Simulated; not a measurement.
# CuTe: short molecular dynamics of a 16-atom cell, part 2 of 3

How do the atoms of CuTe (Pmmn) move when started on their sites? Runs: PBEsol, 30 steps of 2 fs under a Langevin thermostat and barostat at 300 K; PBE, 40 steps of 2 fs under a Langevin thermostat and barostat at 1300 K. The cell is a 2×2×1 supercell of the structure relaxed with r2SCAN+rVV10.

Plane waves.

## (6) Run 2: PBE

input.yaml

```yaml
crystal:
  lattice:
    - [6.2968501187, 0.0, 0.0]
    - [0.0, 7.9880778266, 0.0]
    - [0.0, 0.0, 7.1697918277]
  atoms:
    - { symbol: Cu, position: [0.0, 0.25, 0.4599832837] }
    - { symbol: Cu, position: [0.25, 0.0, 0.5400167163] }
    - { symbol: Te, position: [0.0, 0.0, 0.2295536635] }
    - { symbol: Te, position: [0.25, 0.25, 0.7704463365] }
    - { symbol: Cu, position: [0.0, 0.75, 0.4599832837] }
    - { symbol: Cu, position: [0.25, 0.5, 0.5400167163] }
    - { symbol: Te, position: [0.0, 0.5, 0.2295536635] }
    - { symbol: Te, position: [0.25, 0.75, 0.7704463365] }
    - { symbol: Cu, position: [0.5, 0.25, 0.4599832837] }
    - { symbol: Cu, position: [0.75, 0.0, 0.5400167163] }
    - { symbol: Te, position: [0.5, 0.0, 0.2295536635] }
    - { symbol: Te, position: [0.75, 0.25, 0.7704463365] }
    - { symbol: Cu, position: [0.5, 0.75, 0.4599832837] }
    - { symbol: Cu, position: [0.75, 0.5, 0.5400167163] }
    - { symbol: Te, position: [0.5, 0.5, 0.2295536635] }
    - { symbol: Te, position: [0.75, 0.75, 0.7704463365] }
kpoints:
  mp_grid: { grid: [2, 2, 2] }
hamiltonian:
  xc: pbe
scf:
  occupations: { method: fermi_dirac, width: 0.112 }
md:
  ensemble: npt_langevin
  temperature: 1300
  timestep: 2.0
  n_steps: 40
  initial_velocities: maxwell_boltzmann
  seed: 9183
```

Run with:

```console
$ dft run input.yaml --threads 4 --pin off --max-ram 3686MiB --backend cpu --events-out ev --progress --plain --runs-dir out
```

Log:

```text
Warning: md: disabling space-group detection — thermal motion breaks the input geometry's symmetry, so no spatial operation reduces the k-mesh or symmetrises the density; time reversal is kept, so that k and −k are solved as one point where they differ and the mesh holds both, and exact exchange and, on two spinor components, a DFT+U term hold to it where the run has them: on two components no moment then forms, and a state that bears one, which a typed moment (crystal.atoms[].spin; refused beside efield: under a hybrid functional) reaches, can lie lower, under hf by electronvolts; crystal.symmetry.detect: false (a key that needs symmetry detection or time reversal refuses this as the deck is read) with time_reversal: false beside it drops time reversal too
Warning: RAYON_NUM_THREADS=4 ignored (pool sized by the plan → 4); use --threads N
band count auto-derived: 169 (N_el = 280.0; filled up to band 140; 168 by the electrons, moments and atoms)
Engine: dft, aarch64-unknown-linux-gnu
Pseudopotentials: kind: paw
Pseudopotential: Cu, paw, valence charge 19, recommended cutoff 420 eV (normal), Cu.paw
Pseudopotential: Te, paw, valence charge 16, recommended cutoff 420 eV (normal), Te.paw
Functional definition: PBE
  parameter kappa = 0.804
  parameter beta = 0.06672455060314922
  exchange = pbe_x(kappa = kappa, mu = beta*pi^2/3)
  correlation = pbe_c(beta = beta)
Crystal: 16 atoms, lattice volume = 360.639 Å³
Basis set: ecut = 420 eV (smoothed over ±3.0 %; plane waves to 437.0 eV, density to 1747.9 eV), 7491 PW (Γ), exchange–correlation on 90×120×100 points (8 copies of the dense FFT grid, shifted against one another)
Bands: 169, of which v1, the nominal top of the filled ones, is band 140 counted from 1 (139 counted from 0)
Symmetry: 1 space group operations
k-points: 8
Non-local potential: Cu, projectors of the file, l = 0: 3, l = 1: 2, l = 2: 3, l = 3: 1
Non-local potential: Te, projectors of the file, l = 0: 2, l = 1: 2, l = 2: 2, l = 3: 2
PAW form: soft (Blöchl's): semilocal exchange-correlation on the pseudo side does not see the compensation charge
PAW one-centre angular grid: Cu, 590 points (default); XC on 64 Gauss nodes
PAW one-centre angular grid: Te, 590 points (default); XC on 64 Gauss nodes
Initial density: superposition of atomic densities (neutral atoms: chi_scale 0, normalization atom), corrected by the library's trained network
Initial wavefunctions: pseudopotential atomic-orbital guess
Functional: x = pbe(κ = 0.804, μ = 0.2195149727645171), c = pbe(β = 0.06672455060314922)
SCF iter   1: F=—  HF=-108842.436573 eV  |F-HF|=—  |Δ(HF+E_count)|=         —  Δρ=1.04e-2  dr2=5.07e-1  ethr=1.77e-3  ⟨swp⟩=5.5  Hψ=4958  notcnv=0  defer=61
preconditioner: auto → LDOS  [metal: Δε(μ)=0.072 eV  Ē_g=8.726 eV  σ=0.112 eV  W_gap=0.16  n_scr=106 (ndim 8)  ℏωp=22.8 eV  f_vac=0.102  D(μ)=8.61/eV (n_scr^D=56)  β→1.0]
SCF iter   2: F=—  HF=-108842.315066 eV  |F-HF|=—  |Δ(HF+E_count)|=   1.22e-1  Δρ=2.56e-3  dr2=4.96e-2  ethr=1.81e-4  ⟨swp⟩=2.0  Hψ=2199  notcnv=0  defer=120
SCF iter   3: F=—  HF=-108842.321270 eV  |F-HF|=—  |Δ(HF+E_count)|=   6.20e-3  Δρ=4.70e-3  dr2=5.11e-2  ethr=1.77e-5  ⟨swp⟩=2.0  Hψ=2294  notcnv=0  defer=120
SCF iter   4: F=—  HF=-108842.312534 eV  |F-HF|=—  |Δ(HF+E_count)|=   8.74e-3  Δρ=2.05e-3  dr2=1.14e-2  ethr=1.77e-5  ⟨swp⟩=2.0  Hψ=2308  notcnv=0  defer=120
SCF iter   5: F=—  HF=-108842.308825 eV  |F-HF|=—  |Δ(HF+E_count)|=   3.71e-3  Δρ=2.34e-4  dr2=8.06e-4  ethr=4.08e-6  ⟨swp⟩=2.0  Hψ=1697  notcnv=0  defer=120
SCF iter   6: F=—  HF=-108842.308671 eV  |F-HF|=—  |Δ(HF+E_count)|=   1.54e-4  Δρ=6.96e-5  dr2=1.11e-5  ethr=2.88e-7  ⟨swp⟩=2.1  Hψ=1748  notcnv=0  defer=120
SCF iter   7: F=—  HF=-108842.308442 eV  |F-HF|=—  |Δ(HF+E_count)|=   2.29e-4  Δρ=1.54e-5  dr2=5.95e-7  ethr=3.98e-9  ⟨swp⟩=2.5  Hψ=2371  notcnv=0  defer=120
SCF iter   8: F=—  HF=-108842.308443 eV  |F-HF|=—  |Δ(HF+E_count)|=   6.82e-7  Δρ=3.75e-6  dr2=3.68e-8  ethr=2.13e-10  ⟨swp⟩=2.0  Hψ=1782  notcnv=0  defer=120
SCF iter   9: F=—  HF=-108842.308443 eV  |F-HF|=—  |Δ(HF+E_count)|=   2.16e-8  Δρ=2.91e-6  dr2=1.84e-8  ethr=5.71e-12  ⟨swp⟩=4.8  Hψ=4301  notcnv=0
SCF iter  10: F=-108842.308443 eV  HF=-108842.308443 eV  |F-HF|=1.75e-10  |Δ(HF+E_count)|=   3.64e-9  Δρ=5.18e-7  dr2=5.32e-10  ethr=5.71e-12  ⟨swp⟩=4.0  Hψ=4050  notcnv=0
SCF 1 converged in 10 iterations: F = -108842.308443 eV  dr2 = 5.32e-10
md step     0: t =     0.00 fs  T =  1218.8 K  F+E_penalty+E_count = -108842.30844295 eV  E_kin = 2.520570 eV  conserved = -108840.44746427 eV  P_inst = 4.0668 GPa  V = 360.6386 Å³  selection 1  (10 SCF iters)
[... from here on, the SCF cycles and remarks between the steps are left out, and one step in 2 is shown ...]
md step     1: t =     2.00 fs  T =  1164.1 K  F+E_penalty+E_count = -108842.30266922 eV  E_kin = 2.407543 eV  conserved = -108840.44735418 eV  P_inst = 3.9937 GPa  V = 360.6292 Å³  selection 1  (8 SCF iters)
md step     3: t =     6.00 fs  T =  1174.7 K  F+E_penalty+E_count = -108842.25862046 eV  E_kin = 2.429474 eV  conserved = -108840.44748857 eV  P_inst = 3.9815 GPa  V = 360.6952 Å³  selection 1  (8 SCF iters)
md step     5: t =    10.00 fs  T =  1184.6 K  F+E_penalty+E_count = -108842.17060081 eV  E_kin = 2.449919 eV  conserved = -108840.44746544 eV  P_inst = 3.9902 GPa  V = 361.0969 Å³  selection 1  (6 SCF iters)
md step     7: t =    14.00 fs  T =  1219.2 K  F+E_penalty+E_count = -108842.05014209 eV  E_kin = 2.521545 eV  conserved = -108840.44715758 eV  P_inst = 4.0058 GPa  V = 361.8887 Å³  selection 1  (7 SCF iters)
md step     9: t =    18.00 fs  T =  1079.9 K  F+E_penalty+E_count = -108841.92315325 eV  E_kin = 2.233390 eV  conserved = -108840.44680322 eV  P_inst = 3.8797 GPa  V = 363.0706 Å³  selection 1  (6 SCF iters)
md step    11: t =    22.00 fs  T =  1124.7 K  F+E_penalty+E_count = -108841.79097835 eV  E_kin = 2.326087 eV  conserved = -108840.44663032 eV  P_inst = 3.7766 GPa  V = 364.5220 Å³  selection 1  (7 SCF iters)
md step    13: t =    26.00 fs  T =  1068.5 K  F+E_penalty+E_count = -108841.66621758 eV  E_kin = 2.209875 eV  conserved = -108840.44643507 eV  P_inst = 3.5391 GPa  V = 366.0455 Å³  selection 1  (6 SCF iters)
md step    15: t =    30.00 fs  T =   876.3 K  F+E_penalty+E_count = -108841.56296135 eV  E_kin = 1.812277 eV  conserved = -108840.44639969 eV  P_inst = 3.1104 GPa  V = 367.9286 Å³  selection 1  (6 SCF iters)
md step    17: t =    34.00 fs  T =   736.3 K  F+E_penalty+E_count = -108841.47365064 eV  E_kin = 1.522811 eV  conserved = -108840.44632219 eV  P_inst = 2.7133 GPa  V = 369.9449 Å³  selection 1  (7 SCF iters)
md step    19: t =    38.00 fs  T =   709.9 K  F+E_penalty+E_count = -108841.41662750 eV  E_kin = 1.468103 eV  conserved = -108840.44638675 eV  P_inst = 2.3357 GPa  V = 372.1371 Å³  selection 1  (6 SCF iters)
md step    21: t =    42.00 fs  T =   867.4 K  F+E_penalty+E_count = -108841.38471647 eV  E_kin = 1.793863 eV  conserved = -108840.44663090 eV  P_inst = 2.0120 GPa  V = 374.4276 Å³  selection 1  (7 SCF iters)
md step    23: t =    46.00 fs  T =   868.8 K  F+E_penalty+E_count = -108841.36407269 eV  E_kin = 1.796918 eV  conserved = -108840.44676510 eV  P_inst = 1.5637 GPa  V = 376.7588 Å³  selection 1  (6 SCF iters)
md step    25: t =    50.00 fs  T =   946.6 K  F+E_penalty+E_count = -108841.34680651 eV  E_kin = 1.957778 eV  conserved = -108840.44696316 eV  P_inst = 1.1344 GPa  V = 379.3732 Å³  selection 1  (6 SCF iters)
md step    27: t =    54.00 fs  T =   982.4 K  F+E_penalty+E_count = -108841.32792228 eV  E_kin = 2.031682 eV  conserved = -108840.44710248 eV  P_inst = 0.7693 GPa  V = 381.6225 Å³  selection 1  (7 SCF iters)
md step    29: t =    58.00 fs  T =   919.7 K  F+E_penalty+E_count = -108841.29087853 eV  E_kin = 1.902089 eV  conserved = -108840.44689862 eV  P_inst = 0.3559 GPa  V = 384.1722 Å³  selection 1  (6 SCF iters)
md step    31: t =    62.00 fs  T =   889.4 K  F+E_penalty+E_count = -108841.23132736 eV  E_kin = 1.839490 eV  conserved = -108840.44662940 eV  P_inst = 0.0409 GPa  V = 386.7891 Å³  selection 1  (6 SCF iters)
[... 8 lines left out ...]
Step cancelled. What follows is not a result of the run: it is the report of the last solve that finished, which converged after 6 SCF iterations.
Free energy (F): -108841.231327 eV
Harris-Foulkes:  -108841.231327 eV  (|F-HF|=1.10e-8)
Internal energy: -108840.896404 eV  (E = F + TS)
E sigma→0 (E₀):  -108841.063866 eV
Entropy (-TS):   -0.334923 eV (-20.933 meV/atom)
Fermi energy:    9.578458 eV
--- Per-component energies (eV) ---
  E_band       = -5864.294638
  E_kinetic    = 3836.641550
  E_local      = -64886.635826  (includes V_loc(G=0)·N_el)
  E_nonlocal   = 674.772724
  E_hartree    = 31485.977716
  E_xc         = -1701.306876
  E_vxc        = -1744.713114  (∫ρ·V_xc dr)
  E_paw        = -50635.207033  (= ΣΔE_a)
  E_vpaw       = -6716.318875  (= ΣTr[D̂ρ^β])
  E_aug_tail   = 0.000891  (compensation charges beyond the density's cutoff)
  E_ewald      = -27615.139550
  E_smearing   = -0.334923  (= −TS)
  E_closure    = -0.000000  (closes the sum)
  Σ components = -108841.231327   (vs F -108841.231327, Δ=0.00e0)
--- Forces (eV/Å), atoms counted from 1 ---
  atom   1  Cu    -0.18424055     0.29843881     0.06082135
  atom   2  Cu     0.05302168     0.64280876    -0.42898076
  atom   3  Te    -0.27311847     0.10805753     0.35773424
  atom   4  Te     0.22985116    -0.46213419    -0.32006498
  atom   5  Cu    -0.01823886    -0.02081198     0.08128551
  atom   6  Cu    -0.04327171    -0.83169652    -0.32064746
  atom   7  Te    -0.18166384    -0.12347844    -0.07011930
  atom   8  Te    -0.22679270    -0.24353102     1.01397392
  atom   9  Cu    -0.02068329    -0.74582626     0.57111659
  atom  10  Cu     0.30174044     0.30938738     0.24739338
  atom  11  Te     0.46919288     0.17773268     0.52288557
  atom  12  Te    -0.20288435     0.67524512    -1.23833439
  atom  13  Cu     0.12972985    -0.18443852    -0.53630742
  atom  14  Cu    -0.45710041    -0.36548653     0.28224145
  atom  15  Te    -0.09593790     0.88519770     0.56955214
  atom  16  Te     0.52039647    -0.11946869    -0.79252182
  max |Σ_I F_I| component: 2.80e-5 eV/Å
--- Stress (GPa, compression-positive) ---
        3.133270       0.503807       0.334592
        0.503807      -2.169727      -0.857017
        0.334592      -0.857017      -2.364614
  P = ⅓ Tr σ = -0.4670 GPa (-4.670 kbar)
--- Band table (eV; the first three rows and the last of 8) ---
[... 4 lines left out ...]
End of that report.
Error: SIGTERM received: cancelled by the caller after 5 completed SCF iterations
```

Run time: 7.6 min. Hardware: 4 threads of an Arm CPU, shared host.

## (7) The trajectory

The run was stopped at its time limit after 31 steps, short of the number asked for. What follows covers the steps that were done.

The trajectory, every 2 steps (energies from step 0); msd is the mean square displacement from the start, the centre of mass held:

```csv
time (fs),T (K),potential energy change (meV/atom),conserved energy change (meV/atom),volume (Å³/atom),pressure (GPa),msd Cu (Å²),msd Te (Å²)
0.0,1219,0.0,0.00,22.54,4.1,0.000,0.000
4.0,1113,1.4,0.01,22.54,3.9,0.001,0.000
8.0,1226,5.5,-0.01,22.55,4.0,0.003,0.001
12.0,1226,12.2,0.01,22.59,4.0,0.007,0.003
16.0,1100,20.1,0.03,22.65,3.9,0.012,0.005
20.0,1115,28.2,0.04,22.74,3.9,0.017,0.008
24.0,1150,36.4,0.05,22.83,3.7,0.023,0.012
28.0,871,43.5,0.07,22.93,3.3,0.029,0.016
32.0,792,49.5,0.07,23.06,2.9,0.035,0.020
36.0,738,54.3,0.07,23.19,2.5,0.040,0.025
40.0,853,56.9,0.05,23.33,2.2,0.045,0.029
44.0,869,58.5,0.05,23.47,1.8,0.050,0.034
48.0,914,59.5,0.04,23.63,1.4,0.054,0.040
52.0,949,60.8,0.03,23.78,0.9,0.058,0.046
56.0,1014,62.1,0.02,23.93,0.6,0.060,0.053
60.0,959,65.3,0.04,24.09,0.2,0.061,0.061
62.0,889,67.3,0.05,24.17,0.0,0.063,0.065
```

time (fs), T (K) and a bar:
```
      0.0       1219 ##############################
      2.0       1164 ##########################
      6.0       1175 ###########################
      8.0       1226 ##############################
     10.0       1185 ############################
     14.0       1219 ##############################
     16.0       1100 #######################
     18.0       1080 ######################
     22.0       1125 ########################
     24.0       1150 ##########################
     26.0       1069 #####################
     30.0        876 ##########
     32.0        792 #####
     36.0        738 ##
     38.0        710 
     40.0        853 ########
     44.0        869 #########
     46.0        869 #########
     48.0        914 ############
     52.0        949 ##############
     54.0        982 ################
     56.0       1014 ##################
     60.0        959 ##############
     62.0        889 ##########
```

Pair distribution over the second half of the run:

```csv
r (Å),g Cu–Cu,g Cu–Te,g Te–Te
0.68,0.00,0.00,0.00
0.84,0.00,0.00,0.00
1.00,0.00,0.00,0.00
1.16,0.00,0.00,0.00
1.32,0.00,0.00,0.00
1.48,0.00,0.00,0.00
1.64,0.00,0.00,0.00
1.80,0.00,0.00,0.00
1.96,0.00,0.00,0.00
2.12,0.00,0.00,0.00
2.28,0.46,0.18,0.00
2.44,1.39,1.68,0.00
2.60,6.51,4.35,0.00
2.76,6.44,4.38,0.00
2.92,1.90,1.31,0.02
3.08,1.15,0.74,1.02
```

First peaks of g(r) (not always the tallest), and, where a minimum follows, the mean number of second-named atoms round a first-named one up to the next minimum:

```csv
pair,peak (Å),height,minimum (Å),neighbours
Cu–Cu,2.68,9.4,-,-
Cu–Te,2.68,5.9,-,-
```

(Part 2 of 3 ends here.)
